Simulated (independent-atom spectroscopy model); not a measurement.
Calculated for a thin film: kinematic factor at the mean atomic weight, Rutherford cross section in the laboratory frame with L'Ecuyer screening, area = atoms × cross section. Energy loss, isotope splitting and nuclear resonances are left out, resolution is ideal, and atoms about as light as the ion give no peak. Conditions: 1 MeV ⁴He ions, scattering angle 150°.

Task: Every element of the compound shows at least one peak. Which elements are present, and in what ratio?

```csv
energy (keV),relative intensity
688,18.2
796,82.6
819,100.0
```

In this model the signal per atom, relative to the largest, is 0.365 for the peak at 688, 0.826 for the peak at 796, 1.00 for the peak at 819.

Result: CaZn₂As₂. Assignments: 688 Ca, 796 Zn, 819 As. Intensity over signal per atom gives Ca 18.2/0.365 ≈ 50, Zn 82.6/0.826 ≈ 100, As 100.0/1.00 ≈ 100, in the ratio 1 : 2 : 2.
